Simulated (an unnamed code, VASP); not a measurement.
# One calculation of LaH3O3, two programs

```xyz
14
Lattice="6.5145 0.0000 0.0000 -3.2572 5.6417 0.0000 0.0000 0.0000 3.8346" Properties=species:S:1:pos:R:3 pbc="T T T"
La    0.0000    3.7611    1.2142
La    3.2572    1.8806    3.1315
H     3.2924    4.0895    1.3401
H     5.1527    0.7457    1.3401
H     1.3267    0.8065    1.3401
H    -0.0351    1.5522    3.2574
H    -1.8955    4.8960    3.2574
H     1.9306    4.8352    3.2574
O     3.9980    3.4501    1.1740
O     4.2461    0.4543    1.1740
O     1.5276    1.7373    1.1740
O    -0.7407    2.1916    3.0913
O    -0.9889    5.1874    3.0913
O     1.7296    3.9044    3.0913
```

Alike in both runs: task electric field gradients; functional r2SCAN; k mesh 4 × 4 × 6; occupations fermi-dirac, width 0.02 eV; no spin polarisation.

```csv
,VASP,unnamed code
version,VASP 6.6.1,unnamed code
potentials or method,"VASP PAW PBE potentials, release 64 (La, H, O)","plane-wave PAW, scalar-relativistic"
plane-wave cutoff (eV),520,500
valence electrons in the cell,64,64
```

VASP gave:

```
gap on the k mesh at the Fermi level (eV)                      : 4.37
pressure (GPa)                                                 : 0.1
largest component of the traceless stress (GPa)                : 0.01
rms of the force components (eV/Å)                             : 0.012
Vzz of the field gradient on the site that differs most (V/Å²) : 127.7
```

**Question.** Estimate the unnamed code's values.

**Answer.** gap on the k mesh at the Fermi level (eV): 4.42; pressure (GPa): 0.2; largest component of the traceless stress (GPa): 0.37; rms of the force components (eV/Å): 0.088; Vzz of the field gradient on the site that differs most (V/Å²): 130.0.

Atom by atom the forces differ by 0.097 eV/Å (rms over components). With one functional, cell and mesh, what is left measures potentials, basis and numerics. The unnamed code warned: «gradients_without_spin_orbit».

Caveats: the PAW data sets were made with another functional, which shifts forces and pressure a little (VASP); spin-orbit coupling is left out, which moves the levels of the heavy elements. r2SCAN opens gaps a little over a GGA but as a rule still falls short of measured ones. A k mesh can miss the band edges.

How long it took:

- unnamed code: 37 s of wall time on 1 thread of an Arm Neoverse V1, started by `dft run input.yaml --threads 1 --pin off --max-ram 2560MiB --backend cpu --events-out ev --progress --plain --runs-dir out`.

Each time is that of a single run on a host shared with other jobs, which can slow it. A run may also have computed things that aren't shown. The unnamed code was a development build.
